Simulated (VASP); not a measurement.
# Settings for CsBr: band structure

CsBr, Pm-3m (no. 221), 2 atoms in the cell. PBE; PAW potentials Cs_sv, Br (PBE set). VASP 6.6.1.

Wanted: band energies at the path's corners within 0.02 eV; smallest gap over path and mesh within 0.01 eV.

What the run is for: bands; Route: fixed density (ICHARG 11).

Caution: the series after EDIFF ran at its loose choice, so their scatter is partly unfinished convergence.

Band energies at the path's corners: the two highest filled and two next bands alone, counted from the valence top.

POSCAR:
```
CsBr
1.0
    4.3256222200      0.0000000000      0.0000000000
    0.0000000000      4.3256222200      0.0000000000
    0.0000000000      0.0000000000      4.3256222200
Cs Br
1 1
Direct
    0.0000000000      0.0000000000      0.0000000000
    0.5000000000      0.5000000000      0.5000000000
```

The series start from Plane-wave cutoff (eV): 250; k-point mesh: 4 × 4 × 4; Electronic threshold (eV): 1e-6; Precision mode (PREC): Accurate; Bands in all (NBANDS): 20; Aspherical gradient terms in the spheres (LASPH): yes. Each series keeps the choices made before it, and each single choice may use up half of a tolerance. Times cover all steps of a run.

## Plane-wave cutoff (eV)

| Plane-wave cutoff (eV) | Band energies at the path's corners, largest deviation (eV) | Smallest gap over path and mesh (eV) | Time (s) |
|---|---|---|---|
| 180 | 0.020 | 4.388 | 16 |
| 220 | 0.008 | 4.399 | 18 |
| 250 | 0.002 | 4.405 | 24 |
| 290 | 0.002 | 4.406 | 19 |
| 350 | 0.002 | 4.406 | 32 |
| 440 | 0.000 | 4.408 | 56 |
| 500 (reference) | 0.000 | 4.408 | 46 |

Chosen: 250, the loosest value from which every tighter one stays within half of the tolerance.

The chosen value ran slower here than the next tighter one.

## k-point mesh

| k-point mesh | Band energies at the path's corners, largest deviation (eV) | Smallest gap over path and mesh (eV) | Time (s) |
|---|---|---|---|
| 2 × 2 × 2 | 0.090 | 4.351 | 21 |
| 3 × 3 × 3 | 0.011 | 4.400 | 18 |
| 4 × 4 × 4 | 0.002 | 4.405 | 24 |
| 5 × 5 × 5 | 0.000 | 4.406 | 20 |
| 7 × 7 × 7 (reference) | 0.000 | 4.406 | 28 |

Chosen: 4 × 4 × 4.

## Electronic threshold (eV)

| Electronic threshold (eV) | Band energies at the path's corners, largest deviation (eV) | Smallest gap over path and mesh (eV) | Time (s) |
|---|---|---|---|
| 0.001 | 0.002 | 4.397 | 12 |
| 0.0001 | 0.001 | 4.404 | 14 |
| 1e-5 | 0.001 | 4.404 | 13 |
| 1e-6 | 0.000 | 4.405 | 16 |
| 1e-7 (reference) | 0.000 | 4.405 | 12 |

Chosen: 0.0001.

## Precision mode (PREC)

| Precision mode (PREC) | Band energies at the path's corners, largest deviation (eV) | Smallest gap over path and mesh (eV) | Time (s) |
|---|---|---|---|
| SingleN | 0.003 | 4.406 | 8.2 |
| Normal | 0.000 | 4.404 | 10 |
| Accurate (reference) | 0.000 | 4.404 | 14 |

Chosen: SingleN.

## Bands in all (NBANDS)

| Bands in all (NBANDS) | Band energies at the path's corners, largest deviation (eV) | Smallest gap over path and mesh (eV) | Time (s) |
|---|---|---|---|
| 10 | 0.021 | 4.402 | 7.1 |
| 11 | 0.006 | 4.402 | 9.1 |
| 12 | 0.005 | 4.402 | 8.4 |
| 14 | 0.003 | 4.404 | 9.1 |
| 20 | 0.000 | 4.406 | 8.2 |
| 30 (reference) | 0.000 | 4.407 | 13 |

Chosen: 11.

All of these runs have EDIFF = 0.0001, as chosen above, so part of the differences may be unfinished self-consistency or another electronic state.

## Aspherical gradient terms in the spheres (LASPH)

| Aspherical gradient terms in the spheres (LASPH) | Band energies at the path's corners, largest deviation (eV) | Smallest gap over path and mesh (eV) | Time (s) |
|---|---|---|---|
| yes | 0.000 | 4.402 | 9.1 |
| no | 0.000 | 4.402 | 4.7 |

Chosen: no, the fastest of those that stay within half of the tolerance.

## All choices together

| Input | Band energies at the path's corners, largest deviation (eV) | Smallest gap over path and mesh (eV) | Time (s) |
|---|---|---|---|
| the program's defaults (naive) | 0.019 | 4.392 | 8.3 |
| chosen settings | 0.006 | 4.402 | 4.7 |
| reference settings throughout | 0.000 | 4.409 | 205 |

The tolerance is met.

## The input

INCAR.step1:
```
GGA = PE
ISMEAR = 0
SIGMA = 0.03
LWAVE = F
LCHARG = T
NBANDS = 11
PREC = SingleN
LASPH = F
LREAL = F
ALGO = Normal
EDIFF = 1E-4
NELM = 120
GGA_COMPAT = F
ENCUT = 250
EFERMI = MIDGAP
```

INCAR.step2, as INCAR.step1 but for:
```
- LCHARG = T
+ LCHARG = F
+ ICHARG = 11
```

KPOINTS.step1:
```
Automatic mesh
0
Gamma
  4 4 4
  0 0 0
```

KPOINTS.step2:
```
path GXMGRX,MR
5
line-mode
reciprocal
 0.0000000000  0.0000000000  0.0000000000  G
 0.0000000000  0.5000000000  0.0000000000  X

 0.0000000000  0.5000000000  0.0000000000  X
 0.5000000000  0.5000000000  0.0000000000  M

 0.5000000000  0.5000000000  0.0000000000  M
 0.0000000000  0.0000000000  0.0000000000  G

 0.0000000000  0.0000000000  0.0000000000  G
 0.5000000000  0.5000000000  0.5000000000  R

 0.5000000000  0.5000000000  0.5000000000  R
 0.0000000000  0.5000000000  0.0000000000  X

 0.5000000000  0.5000000000  0.0000000000  M
 0.5000000000  0.5000000000  0.5000000000  R
```

Commands (each step's output is kept before the next begins):
```
cat potpaw_PBE.64/Cs_sv/POTCAR potpaw_PBE.64/Br/POTCAR > POTCAR
cp INCAR.step1 INCAR
cp KPOINTS.step1 KPOINTS
mpirun -np 1 vasp_std > vasp.out
cp INCAR.step2 INCAR
cp KPOINTS.step2 KPOINTS
mpirun -np 1 vasp_std > vasp.out
```

Limits: PBE gaps are mostly well below measured ones; spin-orbit coupling is off, though it shifts bands of the heavy elements by a tenth of an eV or more; 5 points a segment give these numbers, but are too few to draw the bands.

The chosen input took VASP 6.6.1 4.7 s on 1 core (Intel Xeon Platinum 8259CL @ 2.50GHz (Skylake/Cascade Lake)), a shared host.
